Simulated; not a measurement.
# SiGe (P6_3mc): notebook

The runs below take SiGe through relaxation of cell and atoms, with PBEsol.

Everything below comes from runs of the program. Logs are shortened: lines on timing, memory, paths and dates and some standing lists are left out, and cuts for length are marked.

## 1. Starting point

The structure is hexagonal, space group P6_3mc (No. 186). Conventional cell: a = 3.904 Å, b = 3.904 Å, c = 6.451 Å, α = 90.00°, β = 90.00°, γ = 120.00°. Around Ge (site symmetry 3m) lie 4 Si at 2.40 to 2.41 Å. Si (site symmetry 3m) is surrounded by 4 Ge at 2.40 to 2.41 Å.

The cell comes from a database or a generator and needn't be the stable form of this composition.

## 2. Relaxation of cell and atoms, PBEsol

The input, input.yaml:

```yaml
crystal:
  lattice:
    - [3.9044512986, 0.0, 0.0]
    - [-1.9522256493, 3.3813540124, 0.0]
    - [0.0, 0.0, 6.450783]
  atoms:
    - { symbol: Ge, position: [0.3333333333, 0.6666666667, 0.000392] }
    - { symbol: Ge, position: [0.6666666667, 0.3333333333, 0.500392] }
    - { symbol: Si, position: [0.3333333333, 0.6666666667, 0.374607] }
    - { symbol: Si, position: [0.6666666667, 0.3333333333, 0.874607] }
hamiltonian:
  xc: pbesol
  pseudopotentials: { kind: paw }
kpoints:
  mp_grid: { grid: [8, 8, 4] }
scf:
  occupations: { method: fermi_dirac, width: 0.05 }
output:
  forces: true
  stress: true
  eigenvalues: true
relax:
  f_tol: 0.01
  max_steps: 40
  cell: { stress_tol: 0.05 }
```

Potentials or basis: built-in PAW.

Run with:

```sh
> dft run input.yaml --threads 2 --pin off --max-ram 5632MiB --backend cpu --events-out ev --progress --plain --runs-dir out
```

Log:

```text
Warning: RAYON_NUM_THREADS=2 ignored (pool sized by the plan → 2); use --threads N
Engine: dft, aarch64-unknown-linux-gnu
Pseudopotentials: kind: paw
Pseudopotential: Ge, paw, valence charge 14, recommended cutoff 420 eV (normal), Ge.paw
Pseudopotential: Si, paw, valence charge 4, recommended cutoff 420 eV (normal), Si.paw
Functional definition: PBEsol
  exchange = pbesol_x
  correlation = pbesol_c
Crystal: 4 atoms, lattice volume = 85.165 Å³
Basis set: ecut = 420 eV, 1689 PW (Γ), exchange–correlation on 54×54×90 points (8 copies of the dense FFT grid, shifted against one another)
Bands: 22, of which v1, the nominal top of the filled ones, is band 18 counted from 1 (17 counted from 0)
Symmetry: 12 space group operations
Space group: P63mc (ITA 186), of the structure as read, at distance tolerance 4.4e-5 Å
k-points: 30 of 256 (time reversal used)
Non-local potential: Ge, projectors of the file, l = 0: 2, l = 1: 2, l = 2: 3, l = 3: 1
Non-local potential: Si, projectors of the file, l = 0: 2, l = 1: 2, l = 2: 2
PAW form: soft (Blöchl's): semilocal exchange-correlation on the pseudo side does not see the compensation charge
PAW frozen core: Ge, regenerated for the run's functional, and the local potential with it (the file was generated under x = pbe(κ = 0.804, μ = 0.2195149727645171), c = pbe(β = 0.06672455060314922))
PAW frozen core: Si, regenerated for the run's functional, and the local potential with it (the file was generated under x = pbe(κ = 0.804, μ = 0.2195149727645171), c = pbe(β = 0.06672455060314922))
PAW one-centre angular grid: Ge, 590 points (default); XC on 64 Gauss nodes
PAW one-centre angular grid: Si, 110 points (default); XC on 64 Gauss nodes
Initial density: superposition of atomic densities (neutral atoms: chi_scale 0, normalization atom), corrected by the library's trained network
Initial wavefunctions: pseudopotential atomic-orbital guess
Functional: x = pbesol(κ = 0.804, μ = 0.12345679012345678), c = pbesol(β = 0.046)
SCF iter   1: F=—  HF=-9749.864414 eV  |F-HF|=—  |Δ(HF+E_count)|=         —  Δρ=2.62e-3  dr2=6.97e-3  ethr=1.77e-3  ⟨swp⟩=5.9  Hψ=3144  notcnv=0
preconditioner: auto → Resta (q_TF=auto, 2.364 Å⁻¹)  ε∞=5.0  [insulator: Δε(μ)=0.338 eV  Ē_g=8.038 eV  σ=0.050 eV  W_gap=0.93  n_scr=22 (ndim 8)  ℏωp=16.1 eV  f_vac=0.013  D(μ)=0.03/eV (n_scr^D=0)  ε∞_Penn≈5.0]
SCF iter   2: F=—  HF=-9749.861649 eV  |F-HF|=—  |Δ(HF+E_count)|=   2.76e-3  Δρ=1.60e-3  dr2=2.58e-3  ethr=1.94e-5  ⟨swp⟩=1.3  Hψ=943  notcnv=0
SCF iter   3: F=—  HF=-9749.861299 eV  |F-HF|=—  |Δ(HF+E_count)|=   3.51e-4  Δρ=6.43e-4  dr2=1.48e-4  ethr=7.16e-6  ⟨swp⟩=2.0  Hψ=1200  notcnv=0
SCF iter   4: F=—  HF=-9749.861125 eV  |F-HF|=—  |Δ(HF+E_count)|=   1.73e-4  Δρ=2.11e-4  dr2=3.60e-5  ethr=4.11e-7  ⟨swp⟩=2.1  Hψ=1056  notcnv=0
SCF iter   5: F=—  HF=-9749.861118 eV  |F-HF|=—  |Δ(HF+E_count)|=   7.18e-6  Δρ=5.50e-5  dr2=3.50e-6  ethr=1.00e-7  ⟨swp⟩=2.0  Hψ=1187  notcnv=0
SCF iter   6: F=—  HF=-9749.861119 eV  |F-HF|=—  |Δ(HF+E_count)|=   1.19e-6  Δρ=1.35e-5  dr2=1.72e-7  ethr=9.71e-9  ⟨swp⟩=2.0  Hψ=1181  notcnv=0
[... 36 lines left out ...]
basis re-selected at this cell: Δ(F+E_penalty+E_count) = +3.595e-5 eV, ΔP = -0.001 GPa vs the last step (what re-selecting the basis moved, of the pressure what is left beyond the Pulay correction that the steps carried, after the strain that the cell walked since its last selection, with what the two solves' SCF thresholds leave and, on support functions, any second-order correction that the steps lacked; it is no measure of the basis error at this ecutwfc). This SCF's stress stands 1.22e-2 GPa from its target on what of the cell is left free (relax.cell.stress_tol is 5.00e-2 GPa) and its largest allowed force component is 1.26e-3 eV/Å (relax.f_tol is 1.00e-2 eV/Å): within both
SCF converged after 5 iterations
Free energy (F): -9749.861376 eV
Harris-Foulkes:  -9749.861376 eV  (|F-HF|=3.64e-12)
Internal energy: -9749.860982 eV  (E = F + TS)
E sigma→0 (E₀):  -9749.861179 eV
Entropy (-TS):   -0.000395 eV (-0.099 meV/atom)
Fermi energy:    7.798045 eV
--- Per-component energies (eV) ---
  E_band       = -305.304637
  E_kinetic    = 303.826894
  E_local      = -5301.163728  (includes V_loc(G=0)·N_el)
  E_nonlocal   = 893.345360
  E_hartree    = 2327.875696
  E_xc         = -259.385238
  E_vxc        = -223.296572  (∫ρ·V_xc dr)
  E_paw        = -4957.165063  (= ΣΔE_a)
  E_vpaw       = -633.768603  (= ΣTr[D̂ρ^β])
  E_aug_tail   = 0.000621  (compensation charges beyond the density's cutoff)
  E_ewald      = -2759.094518
  E_core_change = 1.898994  (= ΣΔE_core)
  E_smearing   = -0.000395  (= −TS)
  E_closure    = 0.000000  (closes the sum)
  Σ components = -9749.861376   (vs F -9749.861376, Δ=0.00e0)
--- Forces (eV/Å), atoms counted from 1 ---
  atom   1  Ge    -0.00000000    -0.00000000    -0.00126328
  atom   2  Ge     0.00000000     0.00000000    -0.00126328
  atom   3  Si     0.00000000    -0.00000000     0.00126319
  atom   4  Si    -0.00000000     0.00000000     0.00126319
  max |Σ_I F_I| component: 1.86e-7 eV/Å
--- Stress (GPa, compression-positive) ---
        0.012214       0.000000       0.000000
        0.000000       0.012214       0.000000
        0.000000       0.000000      -0.008699
  P = ⅓ Tr σ = 0.0052 GPa (0.052 kbar)
--- Band table (eV; the first three rows and the last of 30) ---
  k-point 0: bands = ["-16.9185", "-16.9184", "-16.9147", "-16.9147", "-16.9118", "-16.9118", "-16.8893", "-16.8893", "-16.8854", "-16.8854", "-5.0258", "-2.8615", "0.1458", "6.0639", "6.0639", "7.3369", "7.6513", "7.6513", "8.0504", "9.1343", "9.6779", "9.6779"]
  k-point 1: bands = ["-16.9184", "-16.9184", "-16.9143", "-16.9143", "-16.9123", "-16.9123", "-16.8887", "-16.8887", "-16.8859", "-16.8859", "-4.8303", "-3.4263", "1.0987", "5.4429", "6.2262", "6.2262", "7.2934", "7.2934", "8.2556", "9.6903", "10.0216", "10.0216"]
  k-point 2: bands = ["-16.9184", "-16.9184", "-16.9134", "-16.9134", "-16.9134", "-16.9134", "-16.8873", "-16.8873", "-16.8873", "-16.8873", "-4.2624", "-4.2624", "3.0761", "3.0761", "6.6811", "6.6811", "6.6811", "6.6811", "8.8498", "8.8498", "10.7252", "10.7252"]
  k-point 29: bands = ["-16.9184", "-16.9184", "-16.9095", "-16.9095", "-16.9084", "-16.9084", "-16.8878", "-16.8878", "-16.8858", "-16.8858", "-1.9241", "-1.9241", "-0.0533", "-0.0533", "3.2951", "3.2951", "5.4953", "5.4953", "8.9799", "8.9799", "11.5085", "11.5085"]
--- Relaxed structure (3 steps of the walk, 3 accepted, 1 SCFs on fresh bases) ---
  F+E_penalty+E_count = -9749.86137642 eV   max|allowed force component| = 1.263e-3 eV/Å   (the final SCF, on the basis selected at the relaxed cell)
  cell:  # Å, volume = 84.8857 Å³
    - [3.9009083399998348, 0.0, 2.8485786643731994e-34]
    - [-1.9504541699999174, 3.3782857202744405, -1.917677629791707e-34]
    - [1.976650698182454e-33, 9.412622372297401e-35, 6.441285314749713]
  atoms:
    - { symbol: Ge, position: [0.33333333333333326, 0.6666666666666665, 0.00043971307962696284] }
    - { symbol: Ge, position: [0.6666666666666666, 0.33333333333333326, 0.5004397130796268] }
    - { symbol: Si, position: [0.33333333333333326, 0.6666666666666665, 0.37455928692037305] }
    - { symbol: Si, position: [0.6666666666666666, 0.33333333333333326, 0.8745592869203728] }
```

Wall time 10 s (2 threads of Arm Neoverse V2, shared host); peak memory 0.35 GiB.

What came out:

- Free energy: -9749.8614 eV
- Relaxed volume: 21.22 Å³/atom
- Relaxed cell: a = 3.901 Å, b = 3.901 Å, c = 6.441 Å, α = 90.00°, β = 90.00°, γ = 120.00°
- Space group after relaxing (to 0.05 Å): P6_3mc (No. 186)
- Energy gained by relaxing: 0.1 meV/atom
- Ionic steps: 4
- Pressure after relaxing: 0.0 GPa
- Band gap on the k mesh: 0.34 eV, indirect (least direct gap 0.40 eV)

The path:
```
step  energy change (eV)  largest force (eV/Å)  volume (Å³)
   1              0.0000                0.0105        85.17
   2             -0.0003                0.0056        84.94
   3             -0.0003                0.0013        84.89
   4             -0.0003                0.0013        84.89
```

Final structure:
```yaml
crystal:
  lattice:
    - [3.90091, 0.00000, 0.00000]
    - [-1.95045, 3.37829, 0.00000]
    - [0.00000, 0.00000, 6.44129]
  atoms:
    - { symbol: Ge, position: [0.33333, 0.66667, 0.00044] }
    - { symbol: Ge, position: [0.66667, 0.33333, 0.50044] }
    - { symbol: Si, position: [0.33333, 0.66667, 0.37456] }
    - { symbol: Si, position: [0.66667, 0.33333, 0.87456] }
```

Levels at points of the mesh, in eV from the valence-band top:
| k point | band 14 | band 15 | band 16 | band 17 | band 18 | band 19 | band 20 | band 21 | band 22 |
| --- | --- | --- | --- | --- | --- | --- | --- | --- | --- |
| (0.00, 0.00, 0.00) | -1.59 | -1.59 | -0.31 | 0.00 | 0.00 | 0.40 | 1.48 | 2.03 | 2.03 |
| (0.00, 0.00, -0.50) | -4.58 | -0.97 | -0.97 | -0.97 | -0.97 | 1.20 | 1.20 | 3.07 | 3.07 |
| (0.00, -0.50, 0.00) | -6.41 | -4.78 | -3.18 | -3.04 | -1.53 | 0.34 | 1.96 | 3.19 | 3.31 |
| (0.00, -0.50, -0.50) | -7.61 | -2.61 | -2.61 | -2.52 | -2.52 | 0.62 | 0.62 | 1.77 | 1.77 |

Caveat: the plane-wave basis is chosen anew once the cell has moved, so the energies of steps on either side of that aren't comparable; the PAW data sets come from PBE, with cores solved anew for the run's functional, which leaves a small shift of forces and pressure. A k mesh can miss the band edges.

[end of part 1 of 2]
